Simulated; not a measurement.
LuH2:

```xyz
3
Lattice="0.0000 2.5165 2.5165 2.5165 0.0000 2.5165 2.5165 2.5165 0.0000" Properties=species:S:1:pos:R:3 pbc="T T T"
Lu    0.0000    0.0000    0.0000
H     3.7748    3.7748    3.7748
H     1.2583    1.2583    1.2583
```

Base run:

```yaml
Program: an electronic-structure code
Functional: LDA
Potentials_or_basis: built-in PAW
Cutoff: "420 eV (not typed: the program's choice for these potentials)"
k_mesh: 7 × 7 × 7
Occupations: fermi-dirac, width 0.05 eV
Spin: spin-orbit coupling, no magnetisation
```

Its results: band gap on the k mesh none (metal or under the smearing width); pressure -7.2 GPa.

Task: After a change of settings the same cell gave: band gap on the k mesh none (metal or under the smearing width); pressure -4.5 GPa. Which change was it?
A. functional from LDA to PBEsol
B. functional from LDA to PBE
C. k mesh from 7 × 7 × 7 to 9 × 9 × 9; spin from spin-orbit coupling, no magnetisation to no spin polarisation; potential files from those of the base run to others of the same set

Result: A.

PBEsol binds less tightly than LDA, so the same cell stands under more pressure.

Caveats: the PAW data sets come from PBE, with cores solved anew for the run's functional, which leaves a small shift of forces and pressure.

Wall times with 3 atoms in the input: LDA band structure, 1.8 s; PBE band structure with spin-orbit coupling, 10 s; LDA band structure with spin-orbit coupling, 10 s; PBEsol band structure with spin-orbit coupling, 11 s. They ran on 2 threads of Intel Xeon Platinum 8488C (Sapphire Rapids). This isn't a like-for-like benchmark. The hosts were shared with other jobs. The program was a development build.
